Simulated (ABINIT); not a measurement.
The system is KCoF3.

```xyz
5
Lattice="4.0710 0.0000 0.0000 0.0000 4.0710 0.0000 0.0000 0.0000 4.0710" Properties=species:S:1:pos:R:3 pbc="T T T"
Co    2.0355    2.0355    2.0355
K     0.0000    0.0000    0.0000
F     2.0355    2.0355    0.0000
F     2.0355    0.0000    2.0355
F     0.0000    2.0355    2.0355
```

* Program: ABINIT 10.8.3 (patched build)
* Task: relaxation of cell and atoms
* Functional: PBEsol
* Potentials or basis: unnamed-code PAW PBE default generated set, frozen core
* Cutoff: 435 eV
* k mesh: 5 × 5 × 5
* Occupations: fermi-dirac, width 0.05 eV
* Spin: collinear spin, ferromagnetic start
* Starting moments: [2.0, 0.0, 0.0, 0.0, 0.0] μB

At the start: pressure -2.3 GPa; volume 13.49 Å³/atom.

Q: How do energy, volume and symmetry change on relaxing?

A: Over 4 steps the energy falls by 2.8 meV/atom and the volume is 13.11 Å³/atom (-2.9 %); space group Pm-3m (No. 221, to 0.05 Å); moment 3.00 μB per cell.

The path:
| step | energy change (eV) | largest force (eV/Å) | pressure (GPa) | volume (Å³) |
| --- | --- | --- | --- | --- |
| 1 | 0.0000 | 0.0000 | -2.25 | 67.47 |
| 2 | -0.0058 | 0.0000 | -1.74 | 67.01 |
| 3 | -0.0138 | 0.0000 | 0.09 | 65.47 |
| 4 | -0.0139 | 0.0000 | 0.00 | 65.55 |

Final structure:
```cif
data_structure
_symmetry_space_group_name_H-M 'P 1'
_symmetry_Int_Tables_number 1
_cell_length_a 4.0319
_cell_length_b 4.0319
_cell_length_c 4.0319
_cell_angle_alpha 90.000
_cell_angle_beta 90.000
_cell_angle_gamma 90.000
_cell_volume 65.55
loop_
_atom_site_label
_atom_site_type_symbol
_atom_site_fract_x
_atom_site_fract_y
_atom_site_fract_z
_atom_site_occupancy
Co1 Co 0.50000 0.50000 0.50000 1
K1 K 0.00000 0.00000 0.00000 1
F1 F 0.50000 0.50000 0.00000 1
F2 F 0.50000 0.00000 0.50000 1
F3 F 0.00000 0.50000 0.50000 1
```

Caveat: Libxc's GGAs can fail where the two spin gradients oppose each other; the PAW data sets were made with another functional, which shifts forces and pressure a little; a cell with one magnetic atom can't hold antiferromagnetic order, which such compounds often take; the atomic spheres overlap.

The PBEsol cell relaxation behind this (5 atoms in its input) needed 17 min of wall time on one thread of Arm Neoverse V1. Launch command: `abinit run.abi > log 2>&1`. The host was shared with other jobs.
